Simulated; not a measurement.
Crystal: YSi.

```xyz
4
Lattice="2.1433 -5.2838 0.0000 2.1433 5.2838 0.0000 0.0000 0.0000 3.8337" Properties=species:S:1:pos:R:3 pbc="T T T"
Y     2.1433   -3.7977    0.9584
Y     2.1433    3.7977    2.8752
Si    2.1433   -0.7981    0.9584
Si    2.1433    0.7981    2.8752
```

The cell is a database's computed one.

Base run:

* Program: an electronic-structure code
* Functional: BLYP
* Potentials or basis: built-in PAW
* Cutoff: 420 eV
* Density cutoff: 1680 eV
* k mesh: 7 × 7 × 7
* Occupations: fermi-dirac, width 0.05 eV
* Spin: no spin polarisation

Its results: band gap on the k mesh none (metal or under the smearing width); pressure 3.4 GPa; largest force 0.212 eV/Å.

Task: After a change of settings the same cell gave: band gap on the k mesh none (metal or under the smearing width); pressure 0.1 GPa; largest force 0.043 eV/Å. Which change was it?
A. functional from BLYP to LDA; k mesh from 7 × 7 × 7 to 4 × 4 × 4
B. functional from BLYP to PBEsol; hubbard terms from none to Y d U = 8 eV; hubbard projectors from none to ortho-atomic (the default)
C. functional from BLYP to LDA; hubbard terms from none to Y d U = 8 eV; hubbard projectors from none to ortho-atomic (the default)
D. functional from BLYP to r2SCAN; cutoff from 420 eV to 500 eV; density cutoff from 1680 eV to 2000 eV

Result: D.

Caveats: the PAW data sets come from PBE, with cores solved anew for the run's functional, which leaves a small shift of forces and pressure; the potentials were made for another functional, which shifts forces and pressure (some runs).

Not every run made on this cell is shown here.

Time and hardware: 13 timed runs behind this (inputs of 4 atoms) needed 2.1 s to 2.5 min of wall time each (median 22 s), on 2 threads of various AMD EPYC, Arm Neoverse and Intel Xeon processors. Among them: PBEsol band structure, 4.7 s; LDA band structure (2 runs), 2.1 to 7.8 s each; LDA+U band structure, 22 s; r2SCAN+U band structure (2 runs), 40 to 44 s each. Each time covers all that its run computed. The hosts were shared, and the program was a development build.
